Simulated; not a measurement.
## Sc₂Al: how the k-point mesh moves the results

All numbers below come from DFT PBE, scalar-relativistic, plane waves, PAW.

```yaml
crystal:
  lattice:
    - [4.89760, -0.03661, -0.05070]
    - [-2.48050, 4.26137, 0.01544]
    - [-0.06385, -0.01441, 6.17475]
  atoms:
    - { symbol: Sc, position: [0.00114, 0.97790, 0.99941] }
    - { symbol: Sc, position: [0.02001, 0.00552, 0.49207] }
    - { symbol: Sc, position: [0.32847, 0.67889, 0.75677] }
    - { symbol: Sc, position: [0.66019, 0.32984, 0.26154] }
    - { symbol: Al, position: [0.32621, 0.65744, 0.24439] }
    - { symbol: Al, position: [0.66273, 0.30650, 0.73471] }
```

```
plane-wave cutoff : 420 eV
occupation rule   : Gaussian smearing, 0.1 eV
spin treatment    : unpolarised
```

The atoms are held and the k-point mesh is swept. Energies are extrapolated to zero smearing and count from the reference run, 8×8×6. The cell was strained and its atoms displaced at random, so that forces don't vanish. The meshes are Γ-centred. Pressure is positive in compression.

Times are rough; the reference took 56 s on 1 thread of Arm Neoverse V2, on a shared host, peak memory 0.76 GiB.

Tried: 1×1×1, 2×2×1, 2×2×2, 4×4×2, 4×4×4, 6×6×4, 8×8×6. From which k-point mesh on does the energy per atom stay within 100, 10 and 1 meV of the reference?

2×2×1 for 100 meV, 4×4×2 for 10 meV, 6×6×4 for 1 meV. The reference itself isn't shown to be converged. At 4×4×2, where the energy is within 10 meV, force components still miss by up to 0.043 eV/Å, where the largest force is 1.312 eV/Å.

| mesh | ΔE (meV/atom) | P (GPa) | largest change of a force component (eV/Å) | irreducible points | wall time (s) |
| --- | --- | --- | --- | --- | --- |
| 1×1×1 | 193 | -8.51 | 0.526 | 1 | 0.98 |
| 2×2×1 | 82.6 | 1.76 | 0.341 | 4 | 1.6 |
| 2×2×2 | 32.0 | 1.04 | 0.157 | 8 | 2.1 |
| 4×4×2 | -2.41 | 0.49 | 0.043 | 20 | 5.6 |
| 4×4×4 | -3.09 | 0.46 | 0.021 | 36 | 9.9 |
| 6×6×4 | -0.51 | 0.51 | 0.014 | 76 | 21 |
| 8×8×6 | 0.00 | 0.51 | 0.000 | 196 | 56 |

6 further runs of this set didn't finish or converge.